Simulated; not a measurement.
# YSi2Os2 (I4/mmm): convergence with k mesh

Aim: find how far k mesh must go before the results for YSi2Os2 settle, at PBE. This setting moves, with any that are tied to it; all else stays.

Everything below comes from runs of the program. Logs are shortened: lines on timing, memory, paths and dates and some standing lists are left out, and cuts for length are marked.

### 1 Starting point

Symmetry: I4/mmm, No. 139, tetragonal system. Conventional cell: a = 4.135 Å, b = 4.135 Å, c = 9.691 Å, α = 90.00°, β = 90.00°, γ = 90.00°. Around Os (site symmetry -4m2) lie 4 Si at 2.40 Å. Y (site symmetry 4/mmm) is surrounded by 10 Si at 3.17 to 3.63 Å and 8 Os at 3.19 Å. Around Si (site symmetry 4mm) lie 4 Os at 2.40 Å and 1 Si at 2.42 Å.

### 2 With k mesh 3 × 3 × 3

The input, input.yaml:

```yaml
crystal:
  lattice:
    - [-2.0677, 2.0677, 4.8454]
    - [2.0677, -2.0677, 4.8454]
    - [2.0677, 2.0677, -4.8454]
  atoms:
    - { symbol: Os, position: [0.25, 0.75, 0.5] }
    - { symbol: Os, position: [0.75, 0.25, 0.5] }
    - { symbol: "Y", position: [0.0, 0.0, 0.0] }
    - { symbol: Si, position: [0.625, 0.625, 0.0] }
    - { symbol: Si, position: [0.375, 0.375, 0.0] }
hamiltonian:
  xc: pbe
  pseudopotentials: { kind: nc, source: spms }
kpoints:
  mp_grid: { grid: [3, 3, 3] }
scf:
  occupations: { method: cold, width: 0.1 }
output:
  forces: true
  stress: true
  eigenvalues: true
```

Potentials or basis: SPMS NC.

On the command line:

```console
> dft run input.yaml --threads 2 --pin off --max-ram 5632MiB --backend cpu --events-out ev --progress --plain --runs-dir out
```

Wall time 0.84 s (2 threads of Arm Neoverse V1, shared host); peak memory 0.29 GiB.

Results:

```yaml
Free_energy: -6786.7584 eV
Pressure: 1.7 GPa
Largest_force: 0.321 eV/Å
Band_gap_on_the_k_mesh: none (metal or under the smearing width)
```

### 3 With k mesh 4 × 4 × 4

Changes to input.yaml since step 2:

```diff
@@ -15,3 +15,3 @@
 kpoints:
-  mp_grid: { grid: [3, 3, 3] }
+  mp_grid: { grid: [4, 4, 4] }
 scf:
```

Potentials or basis: SPMS NC.

On the command line:

```console
> dft run input.yaml --threads 2 --pin off --max-ram 5632MiB --backend cpu --events-out ev --progress --plain --runs-dir out
```

It took 2 s on 2 threads of Arm Neoverse V1, shared host; peak memory 0.31 GiB.

Results:

```yaml
Free_energy: -6786.8140 eV
Pressure: 2.2 GPa
Largest_force: 0.419 eV/Å
Band_gap_on_the_k_mesh: none (metal or under the smearing width)
```

### 4 With k mesh 5 × 5 × 5

Changes to input.yaml since step 3:

```diff
@@ -15,3 +15,3 @@
 kpoints:
-  mp_grid: { grid: [4, 4, 4] }
+  mp_grid: { grid: [5, 5, 5] }
 scf:
```

On the command line:

```console
> dft run input.yaml --threads 2 --pin off --max-ram 5632MiB --backend cpu --events-out ev --progress --plain --runs-dir out
```

Wall time 1.9 s (2 threads of Arm Neoverse V1, shared host); peak memory 0.32 GiB.

Results:

| Property | Result |
| --- | --- |
| Free energy | -6786.7640 eV |
| Pressure | 2.4 GPa |
| Largest force | 0.462 eV/Å |
| Band gap on the k mesh | none (metal or under the smearing width) |

### 5 With k mesh 7 × 7 × 7

Changes to input.yaml since step 4:

```diff
@@ -15,3 +15,3 @@
 kpoints:
-  mp_grid: { grid: [5, 5, 5] }
+  mp_grid: { grid: [7, 7, 7] }
 scf:
```

On the command line:

```console
> dft run input.yaml --threads 2 --pin off --max-ram 5632MiB --backend cpu --events-out ev --progress --plain --runs-dir out
```

It took 3.9 s on 2 threads of Arm Neoverse V1, shared host; peak memory 0.35 GiB.

What came out:

```
Free energy            : -6786.7572 eV
Pressure               : 2.4 GPa
Largest force          : 0.320 eV/Å
Band gap on the k mesh : none (metal or under the smearing width)
```

### 6 With k mesh 8 × 8 × 8

Changes to input.yaml since step 5:

```diff
@@ -15,3 +15,3 @@
 kpoints:
-  mp_grid: { grid: [7, 7, 7] }
+  mp_grid: { grid: [8, 8, 8] }
 scf:
```

Potentials or basis: SPMS NC.

On the command line:

```console
> dft run input.yaml --threads 2 --pin off --max-ram 5632MiB --backend cpu --events-out ev --progress --plain --runs-dir out
```

Wall time 5.4 s (2 threads of Arm Neoverse V1, shared host); peak memory 0.37 GiB.

Results (log left out):

```
Free energy            : -6786.7547 eV
Pressure               : 2.4 GPa
Largest force          : 0.305 eV/Å
Band gap on the k mesh : none (metal or under the smearing width)
```

### 7 With k mesh 10 × 10 × 10

Changes to input.yaml since step 6:

```diff
@@ -15,3 +15,3 @@
 kpoints:
-  mp_grid: { grid: [8, 8, 8] }
+  mp_grid: { grid: [10, 10, 10] }
 scf:
```

On the command line:

```console
> dft run input.yaml --threads 2 --pin off --max-ram 5632MiB --backend cpu --events-out ev --progress --plain --runs-dir out
```

Wall time 9.7 s (2 threads of Arm Neoverse V1, shared host); peak memory 0.42 GiB.

The run converged. Its results:

| Quantity | Value |
| --- | --- |
| Free energy | -6786.7568 eV |
| Pressure | 2.4 GPa |
| Largest force | 0.311 eV/Å |
| Band gap on the k mesh | none (metal or under the smearing width) |

### 8 With k mesh 12 × 12 × 12

Changes to input.yaml since step 7:

```diff
@@ -15,3 +15,3 @@
 kpoints:
-  mp_grid: { grid: [10, 10, 10] }
+  mp_grid: { grid: [12, 12, 12] }
 scf:
```

On the command line:

```console
> dft run input.yaml --threads 2 --pin off --max-ram 5632MiB --backend cpu --events-out ev --progress --plain --runs-dir out
```

It took 14 s on 2 threads of Arm Neoverse V1, shared host; peak memory 0.5 GiB.

Results (log left out):

```
Free energy            : -6786.7542 eV
Pressure               : 2.4 GPa
Largest force          : 0.305 eV/Å
Band gap on the k mesh : none (metal or under the smearing width)
```

### 9 With k mesh 15 × 15 × 15

Changes to input.yaml since step 8:

```diff
@@ -15,3 +15,3 @@
 kpoints:
-  mp_grid: { grid: [12, 12, 12] }
+  mp_grid: { grid: [15, 15, 15] }
 scf:
```

Potentials or basis: SPMS NC.

On the command line:

```console
> dft run input.yaml --threads 2 --pin off --max-ram 5632MiB --backend cpu --events-out ev --progress --plain --runs-dir out
```

Output:

```text
Warning: RAYON_NUM_THREADS=2 ignored (pool sized by the plan → 2); use --threads N
Engine: dft, aarch64-unknown-linux-gnu
Pseudopotentials: kind: nc
Pseudopotential: Os, nc, valence charge 16, recommended cutoff 435.382179935808 eV (normal), Os.nc.paw
Pseudopotential: Y, nc, valence charge 11, recommended cutoff 435.382179935808 eV (normal), Y.nc.paw
Pseudopotential: Si, nc, valence charge 4, recommended cutoff 408.17079368981996 eV (normal), Si.nc.paw
Functional definition: PBE
  parameter kappa = 0.804
  parameter beta = 0.06672455060314922
  exchange = pbe_x(kappa = kappa, mu = beta*pi^2/3)
  correlation = pbe_c(beta = beta)
Crystal: 5 atoms, lattice volume = 82.864 Å³
Basis set: ecut = 435.382179935808 eV, 1669 PW (Γ), exchange–correlation on 80×80×80 points (8 copies of the dense FFT grid, shifted against one another)
Bands: 31, of which v1, the nominal top of the filled ones, is band 26 counted from 1 (25 counted from 0)
Symmetry: 16 space group operations
Space group: I4/mmm (ITA 139), of the structure as read, at distance tolerance 4.4e-5 Å
k-points: 288 of 3375
Non-local potential: Os, projectors of the file, l = 0: 2, l = 1: 2, l = 2: 2, l = 3: 2
Non-local potential: Y, projectors of the file, l = 0: 2, l = 1: 2, l = 2: 2
Non-local potential: Si, projectors of the file, l = 0: 2, l = 1: 2, l = 2: 2
Initial density: superposition of atomic densities (chi_scale 0.1, normalization cell, long waves kept (reshape's long-wave potential 0.00 eV rms))
Initial wavefunctions: pseudopotential atomic-orbital guess
Functional: x = pbe(κ = 0.804, μ = 0.2195149727645171), c = pbe(β = 0.06672455060314922)
SCF iter   1: F=—  HF=-6787.873688 eV  |F-HF|=—  |Δ(HF+E_count)|=         —  Δρ=6.85e-2  dr2=5.96e0  ethr=3.10e-3  ⟨swp⟩=5.9  Hψ=34639  notcnv=0
preconditioner: auto → Kerker (q_TF=auto, 2.516 Å⁻¹)  [metal: Δε(μ)=0.004 eV  Ē_g=6.064 eV  σ=0.100 eV  W_gap=0.02  n_scr=30 (ndim 8)  ℏωp=21.2 eV  f_vac=0.000  D(μ)=2.56/eV (n_scr^D=14)]
SCF iter   2: F=—  HF=-6786.821686 eV  |F-HF|=—  |Δ(HF+E_count)|=    1.05e0  S|Δr|=    0.00e0  Δρ=2.29e-2  dr2=2.56e-1  ethr=3.10e-3  ⟨swp⟩=2.7  Hψ=17430  notcnv=0  defer=258
SCF iter   3: F=—  HF=-6786.774027 eV  |F-HF|=—  |Δ(HF+E_count)|=   4.77e-2  S|Δr|=    0.00e0  Δρ=1.18e-2  dr2=8.00e-2  ethr=5.01e-4  ⟨swp⟩=1.6  Hψ=9626  notcnv=0  defer=258
SCF iter   4: F=—  HF=-6786.758137 eV  |F-HF|=—  |Δ(HF+E_count)|=   1.59e-2  S|Δr|=    0.00e0  Δρ=1.28e-3  dr2=1.72e-3  ethr=1.57e-4  ⟨swp⟩=2.6  Hψ=13897  notcnv=0  defer=258
SCF iter   5: F=—  HF=-6786.758067 eV  |F-HF|=—  |Δ(HF+E_count)|=   7.04e-5  S|Δr|=    0.00e0  Δρ=2.48e-4  dr2=6.26e-5  ethr=3.37e-6  ⟨swp⟩=2.6  Hψ=12901  notcnv=0  defer=258
SCF iter   6: F=—  HF=-6786.758035 eV  |F-HF|=—  |Δ(HF+E_count)|=   3.19e-5  S|Δr|=    0.00e0  Δρ=7.58e-5  dr2=8.36e-6  ethr=1.23e-7  ⟨swp⟩=2.3  Hψ=13832  notcnv=0  defer=257
SCF iter   7: F=—  HF=-6786.758034 eV  |F-HF|=—  |Δ(HF+E_count)|=   1.27e-6  S|Δr|=    0.00e0  Δρ=1.24e-5  dr2=1.95e-7  ethr=1.64e-8  ⟨swp⟩=2.1  Hψ=12621  notcnv=0  defer=257
SCF iter   8: F=-6786.758034 eV  HF=-6786.758034 eV  |F-HF|=2.20e-9  |Δ(HF+E_count)|=   4.12e-8  S|Δr|=    0.00e0  Δρ=2.73e-6  dr2=6.99e-9  ethr=1.96e-10  ⟨swp⟩=9.9  Hψ=36575  notcnv=0
SCF 1 converged in 8 iterations: F = -6786.758034 eV  dr2 = 6.99e-9
SCF converged after 8 iterations
Stability not checked: this state was not tested for a lower state beside it, because cold or Methfessel-Paxton smearing, or corrected tetrahedra, fill the levels in a way that the test cannot read (fill_not_monotonic; see scf.lower_state_search)
Free energy (F): -6786.758034 eV
Harris-Foulkes:  -6786.758034 eV  (|F-HF|=2.20e-9)
Internal energy: -6786.762056 eV  (E = F + TS)
E sigma→0 (E₀):  -6786.759374 eV
Entropy (-TS):   0.004022 eV (0.804 meV/atom)
Fermi energy:    15.808965 eV
--- Per-component energies (eV) ---
  E_band       = -391.060224
  E_kinetic    = 1850.998974
  E_local      = -2659.259191  (includes V_loc(G=0)·N_el)
  E_nonlocal   = -1270.316706
  E_hartree    = 1371.062077
  E_xc         = -1366.778871
  E_vxc        = -1054.608051  (∫ρ·V_xc dr)
  E_ewald      = -4712.468338
  E_smearing   = 0.004022  (= −TS)
  E_closure    = -0.000000  (closes the sum)
  Σ components = -6786.758034   (vs F -6786.758034, Δ=0.00e0)
--- Forces (eV/Å), atoms counted from 1 ---
  atom   1  Os     0.00000000    -0.00000000     0.00000000
  atom   2  Os     0.00000000    -0.00000000     0.00000000
  atom   3  Y     -0.00000000     0.00000000    -0.00000000
  atom   4  Si     0.00000000     0.00000000     0.29358727
  atom   5  Si     0.00000000     0.00000000    -0.29358727
  max |Σ_I F_I| component: 1.73e-18 eV/Å
--- Stress (GPa, compression-positive) ---
        2.311841      -0.000000       0.000000
       -0.000000       2.311841       0.000000
        0.000000       0.000000       2.417757
  P = ⅓ Tr σ = 2.3471 GPa (23.471 kbar)
--- Band table (eV; the first three rows and the last of 288) ---
  k-point 0: bands = ["-69.6704", "-69.6467", "-29.2460", "-29.2460", "-29.0007", "-29.0007", "-28.9944", "-28.9370", "-26.3791", "-6.4200", "-6.4200", "-6.3350", "4.6504", "8.0591", "9.5209", "11.4908", "11.4908", "11.5924", "13.4661", "14.0756", "14.0756", "14.7709", "14.9102", "15.5217", "15.5217", "15.5364", "16.3493", "18.2703", "18.8793", "19.0846", "19.0846"]
  k-point 1: bands = ["-69.6699", "-69.6472", "-29.2475", "-29.2345", "-29.0131", "-28.9997", "-28.9931", "-28.9382", "-26.3788", "-6.4246", "-6.4231", "-6.3346", "4.7384", "8.0978", "9.5970", "11.2971", "11.5465", "11.7391", "13.2424", "13.7485", "14.3202", "14.7560", "14.9230", "15.4683", "15.5066", "15.5510", "16.2281", "18.1142", "18.2682", "19.2466", "19.3592"]
  k-point 2: bands = ["-69.6684", "-69.6487", "-29.2516", "-29.2020", "-29.0479", "-28.9967", "-28.9895", "-28.9416", "-26.3776", "-6.4372", "-6.4318", "-6.3332", "4.9902", "8.2057", "9.7800", "11.0183", "11.7061", "11.9585", "12.9216", "12.9958", "14.6739", "14.7474", "14.8933", "15.3411", "15.4122", "15.4360", "15.9553", "17.4505", "18.3297", "19.4638", "19.6660"]
  k-point 287: bands = ["-69.6701", "-69.6470", "-29.2437", "-29.2434", "-29.0037", "-29.0034", "-28.9971", "-28.9373", "-26.3742", "-6.4207", "-6.4160", "-6.3619", "5.9854", "6.2255", "9.9809", "11.4942", "11.5046", "11.7138", "12.8050", "12.8602", "13.3617", "13.5983", "15.9134", "16.2222", "16.3277", "16.9650", "18.1547", "18.4081", "18.8892", "19.3461", "19.8147"]
```

It took 25 s on 2 threads of Arm Neoverse V1, shared host; peak memory 0.65 GiB.

Results:

- Free energy: -6786.7580 eV
- Pressure: 2.3 GPa
- Largest force: 0.294 eV/Å
- Band gap on the k mesh: none (metal or under the smearing width)

### 10 Result

```tsv
k mesh	energy less the tightest run, at zero smearing (meV/atom)	pressure (GPa)	largest force (eV/Å)	SCF cycles	CPU time (s)	peak memory (GiB)
3 × 3 × 3	0.28	1.71	0.321	8	1.5	0.29
4 × 4 × 4	-11.00	2.19	0.419	7	3.2	0.31
5 × 5 × 5	-1.03	2.35	0.462	8	3.5	0.32
7 × 7 × 7	0.49	2.38	0.320	8	7.5	0.35
8 × 8 × 8	1.15	2.40	0.305	8	11	0.37
10 × 10 × 10	0.48	2.38	0.311	8	19	0.42
12 × 12 × 12	0.97	2.38	0.305	8	28	0.5
15 × 15 × 15	0.00	2.35	0.294	8	49	0.65
```

Against the tightest run, the energy stays within 1 meV/atom from 10 × 10 × 10 on; the pressure stays within 0.1 GPa from 5 × 5 × 5 on. Not settled before the last step: the largest force (to 0.005 eV/Å). Meshes of other sizes hit other points, so gaps and Fermi surfaces needn't settle smoothly. The tightest run that finished is the yardstick and may itself not be fully converged.

Caveats: the cell's inner coordinates are idealised or old, which leaves forces on the atoms.
